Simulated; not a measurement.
## Two states of EuAl2Si2

```
Eu Si Al
1.0
     4.13786    0.00000    7.18410
    -2.06893    3.58349    0.00000
     4.13786    0.00000   -7.18410
Eu Si Al
2 4 4
Cartesian
  0.0000 0.0000 0.0000
  4.1379 0.0000 0.0000
  0.0000 2.3890 1.8801
  4.1379 2.3890 1.8801
  2.0689 1.1945 -1.8801
  6.2068 1.1945 -1.8801
  4.1379 2.3890 -2.6596
  4.1379 2.3890 4.5245
  2.0689 1.1945 -4.5245
  2.0689 1.1945 2.6596
```

Method: r2SCAN, with U_eff = 5.8 eV on Eu f (atomic projectors); PAW, plane waves to 500 eV, 5×5×5 Γ-centred mesh, fermi-dirac occupations (width 0.1 eV), atoms fixed.

State A: Eu1 up, Eu2 up (collinear spin). State B: Eu1 up, Eu2 down (collinear spin).

Question: Which state is lower, and how do they differ?

Answer: State A is lower by 1.1 meV an atom at zero smearing. So small a gap isn't resolved on this mesh where a state is a metal.

```
state  free energy (meV/atom)  largest moment in a small sphere (μB)  net moment (μB/cell)  gap on mesh (eV)  pressure (GPa)  largest force (eV/Å)
    A                     0.0                                   6.90                 14.05             metal             1.6                  0.66
    B                     0.9                                   6.90                  0.00             metal             1.7                  0.67
```

Origin: a database entry at a rescaled volume. Caveats: the k mesh is coarse if the cell is a metal.

Of two timed runs behind this (inputs of 10 atoms), the shorter took 3.4 min of wall time and the longer 4.1 min, on 2 threads (processor not recorded). The program was a development build.
